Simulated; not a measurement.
SbAs:

```
CELL_PARAMETERS angstrom
2.01275 1.16206 3.61233
-2.01275 1.16206 3.61233
0.00000 -2.32412 3.61233
ATOMIC_POSITIONS crystal
Sb 0.50000 0.50000 0.50000
As 0.00000 0.00000 0.00000
```

Measurements of this composition are mostly on another form, of space group No. 160.

* Program: an electronic-structure code
* Task: single point
* Functional: PBE
* Potentials or basis: all-electron LAPW, scalar-relativistic
* Cutoff: 205 eV (chosen from the basis error)
* Basis error allowed: 0.001 eV/atom
* k mesh: 8 × 8 × 8
* Occupations: fermi-dirac, width 0.05 eV
* Spin: no spin polarisation

On this cell: pressure -1.2 GPa; largest force under 0.003 eV/Å; band gap on the k mesh none (metal or under the smearing width).

The same run follows on a disturbed copy (atoms moved at random, drawn with an rms of 0.05 Å):

```
Sb As
1.0
     2.01275    1.16206    3.61233
    -2.01275    1.16206    3.61233
     0.00000   -2.32412    3.61233
Sb As
1 1
Direct
  0.48957 0.49832 0.50457
  0.99150 0.00941 0.00433
```

Task: What changes?

Result: The energy (extrapolated to zero smearing) moves by -3.6 meV/atom; pressure -1.1 GPa; largest force 0.273 eV/Å; band gap on the k mesh none (metal or under the smearing width).

Forces in eV/Å, atoms in the order of the input:
```
Sb   0.045 -0.038 -0.266
As  -0.045  0.038  0.266
```

Stress tensor (GPa, compression positive):
```
 0.13 -0.03 -0.06
-0.03  0.11  0.05
-0.06  0.05 -3.59
```

The energy falls, though the first cell shows no forces: that form is unstable against this distortion, unless noise or another electronic state is at work.

Time and hardware: of two timed runs behind this (PBE single point; inputs of 2 atoms), the shorter needed 19 s of wall time and the longer 2.1 min, on one thread of Arm Neoverse V2. Launch command: `dft run input.yaml --threads 1 --pin off --max-ram 2560MiB --backend cpu --events-out ev --progress --plain --runs-dir out`. The hosts were shared with other jobs. The program was a development build.
